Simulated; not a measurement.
How much do the gradients of ZrSe2 with carbon replacing Zr depend on the method?

Cell: a supercell of ZrSe2 (CdI2 type, P-3m1) built from a computed structure from the Materials Project (it need not be an observed phase), with the ions relaxed around the defect (PBE, within the symmetry of the start).

Space group P-3m1 (No. 164); a = 7.6223, c = 12.7998 Å, γ = 120.00°.

| site | Wyckoff | site symmetry | x | y | z |
| --- | --- | --- | --- | --- | --- |
| C | 1a | -3m. | 0.0000 | 0.0000 | 0.0000 |
| Zr2 | 1b | -3m. | 0.0000 | 0.0000 | 0.5000 |
| Zr3 | 3e | .2/m. | 0.0000 | 0.5000 | 0.0000 |
| Zr4 | 3f | .2/m. | 0.0000 | 0.5000 | 0.5000 |
| Se9 | 6i | .m. | 0.3332 | 0.1666 | 0.3770 |
| Se10 | 6i | .m. | 0.3088 | 0.1544 | 0.8906 |
| Se11 | 2d | 3m. | 0.3333 | 0.6667 | 0.3766 |
| Se12 | 2d | 3m. | 0.3333 | 0.6667 | 0.8750 |

One atom of each set is listed.

First run. All values are calculated (DFT, PBE, plane waves and PAW, scalar-relativistic, 420 eV cutoff, Γ-centred 3×3×2 k-points, Fermi–Dirac smearing 0.01 eV), not measured.

```
site  V_zz (10²¹ V/m²)     η
   C             -0.63  0.00
 Zr2             -2.02  0.00
 Zr3             -5.05  0.49
 Zr4             -1.92  0.07
 Se9              1.93  0.02
Se10              23.7  0.05
Se11              1.57  0.00
Se12              1.51  0.00
```

Second run. The same atoms and settings, except that the functional is r2SCAN and the cutoff is 500 eV.

Q: Given the first result, estimate the second.

A: 

```csv
site,V_zz,η,change of V_zz
C,-0.69,0.00,-0.06
Zr2,-1.71,0.00,+0.31
Zr3,-4.94,0.43,+0.11
Zr4,-1.63,0.10,+0.29
Se9,2.14,0.02,+0.21
Se10,23.8,0.02,+0.14
Se11,1.91,0.00,+0.34
Se12,1.60,0.00,+0.09
```

The largest change of V_zz is on Se11, from 1.57 to 1.91. The whole tensor moves most on Se10, by 0.71 along its most changed direction. In per cent, |V_zz| changes by -15 to -2 on Zr, +1 on Se (all sites that start above 2).

The run isn't spin-polarised, and a state with spin may lie lower. The defect repeats with the cell of 24 atoms, so it feels its images: sites between two images don't show the values beside a lone defect, and zeros or small values of η there can come from the images' arrangement. Se and Zr carry a gradient in the pure host already, so the values there aren't the defect's effect alone. The relaxation keeps the site symmetry -3m of the start, so the impurity can't leave its site; a distortion that would localise the partly filled state isn't explored. The symmetry of the start holds C at 2.47 Å from its nearest Se, well beyond a usual C–Se bond (about 2.0 Å). This is probably a saddle point: let free, the atom would likely move off the site and bind to fewer neighbours, so the values at and beside it aren't those of the real defect. The defect cell has no gap above 0.1 eV on its mesh, so the values can hang on the smearing and the k-mesh. Without spin–orbit coupling (the program notes it for Zr) the gradients can shift by some per cent, and by up to a factor of two, as the program warns.

Time and hardware: two timed runs behind this (inputs of 24 atoms) needed 3.4 min of wall time each, on one thread of Arm Neoverse V2. Launch command: `dft run input.yaml --threads 1 --pin off --max-ram 3072MiB --backend cpu --events-out ev --progress --plain --runs-dir out`. The machines were shared, so the times are rough. The program was a development build.
